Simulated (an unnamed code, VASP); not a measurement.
Li in VASP and in the unnamed code

```
Li
1.0
     0.00000    2.16683    2.16683
     2.16683    0.00000    2.16683
     2.16683    2.16683    0.00000
Li
1
Cartesian
  0.0000 0.0000 0.0000
```

Alike in both runs: task electric field gradients; functional PBEsol; k mesh 16 × 16 × 16; occupations fermi-dirac, width 0.08 eV; no spin polarisation.

```csv
,VASP,unnamed code
version,VASP 6.6.1,unnamed code
potentials or method,"VASP PAW PBE potentials, release 64 (Li_sv)","PAW with the unnamed code's default frozen-core files, scalar-relativistic"
plane-wave cutoff (eV),520,420
valence electrons in the cell,3,3
```

|  | VASP | unnamed code | unnamed code less VASP |
| --- | --- | --- | --- |
| Vzz of the field gradient on the site that differs most (V/Å²) | 0.0 | 0.0 | 0.00 |

With one functional, cell and mesh, what is left measures potentials, basis and numerics.
